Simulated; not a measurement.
Level of theory: DFT, PBEsol, PAW with the program's default frozen-core files, scalar-relativistic.

Each compound is held at the geometry listed; prototypes and MP cells needn't be known phases (conventional cell, sites, settings):

TaN: Fm-3m, a = 4.36 Å, b = 4.36 Å, c = 4.36 Å, α = 90.00°, β = 90.00°, γ = 90.00°; Ta 4b (0.500 0.000 0.000), N 4a (0.000 0.000 0.000); COD 2310957, reported; 9×9×9 k mesh, smearing 0.02 eV, no spin
TaGa3: I4/mmm, a = 3.79 Å, b = 3.79 Å, c = 8.66 Å, α = 90.00°, β = 90.00°, γ = 90.00°; Ta 2a (0.000 0.000 0.000), Ga 2b (0.500 0.500 0.000), Ga 4d (0.000 0.500 0.250); MP-relaxed cell mp-11416; 14×14×14 k mesh, smearing 0.03 eV, no spin
TaInSe2: P-6m2, a = 3.44 Å, b = 3.44 Å, c = 9.35 Å, α = 90.00°, β = 90.00°, γ = 120.00°; Ta 1f (0.667 0.333 0.500), In 1c (0.333 0.667 0.000), Se 2h (0.333 0.667 0.677); MP-relaxed cell mp-999136; 11×11×4 k mesh, smearing 0.03 eV, no spin
TaC: Fm-3m, a = 4.45 Å, b = 4.45 Å, c = 4.45 Å, α = 90.00°, β = 90.00°, γ = 90.00°; Ta 4a (0.000 0.000 0.000), C 4b (0.500 0.000 0.000); COD 9008731, reported; 13×13×13 k mesh, smearing 0.08 eV, no spin

Semilocal functionals give too small gaps and can close them; gaps under 0.4 eV may also close off the mesh.

Spin–orbit coupling is left out, though it moves levels of the heavy atoms by tenths of an eV or more.

The table gives the Bader charge on Ta.

```csv
compound,charge,gap
TaN (Fm-3m),+1.84 e,none
TaGa3 (I4/mmm),?,none
TaInSe2 (P-6m2),?,none
TaC (Fm-3m),+1.87 e,none
```

Task: What belongs in the row "TaInSe2 (P-6m2)", column "charge"?

Result: +1.39 e.

Task: What belongs in the row "TaGa3 (I4/mmm)", column "charge"?

Result: +0.58 e.

Time and hardware: 4 timed runs behind this (inputs of 2 to 4 atoms) took 13 to 91 s of wall time each, on one thread of various Arm Neoverse and Intel Xeon processors (where recorded). Launch command of the longest: `dft run input.yaml --threads 1 --pin off --max-ram 4096MiB --backend cpu --events-out ev --progress --plain --runs-dir out`. Some hosts were shared, and the program was a development build.
